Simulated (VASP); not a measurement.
# GeSe: single point with PBEsol

The system is GeSe.

```
Ge Se
1.0
     0.00000    2.80845    2.80845
     2.80845    0.00000    2.80845
     2.80845    2.80845    0.00000
Ge Se
1 1
Direct
  0.00000 0.00000 0.00000
  0.50000 0.50000 0.50000
```

Measurements of this composition are mostly on another form, of space group No. 62.

```yaml
Program: VASP 6.6.1
Task: single point
Functional: PBEsol
Potentials_or_basis: VASP PAW PBE potentials, release 64 (Ge_d, Se)
Cutoff: 520 eV
k_mesh: 6 × 6 × 6
Occupations: gaussian, width 0.1 eV
Spin: no spin polarisation
Dipole_correction: no
Further_INCAR_settings: ALGO = Fast; EDIFF = 1e-07; NBANDS = 17
```

```yaml
Pressure: -2.1 GPa
Band_gap_on_the_k_mesh: 0.20 eV, direct
```

Levels at points of the mesh, in eV from the valence-band top:
```csv
k point,band 8,band 9,band 10,band 11,band 12,band 13
"(0.00, 0.00, 0.00)",-2.27,-2.27,-2.27,4.11,4.11,4.11
"(0.50, 0.00, 0.00)",-2.03,-2.03,0.00,0.20,0.65,0.65
"(0.50, 0.50, 0.00)",-6.39,-4.14,-4.14,2.74,5.66,5.66
```

Run time: 14 s on 1 thread of Intel(R) Xeon(R) Platinum 8488C (Sapphire Rapids), on a shared host, peak memory 0.16 GiB.

Caveat: the PAW data sets were made with another functional, which shifts forces and pressure a little. A k mesh can miss the band edges.
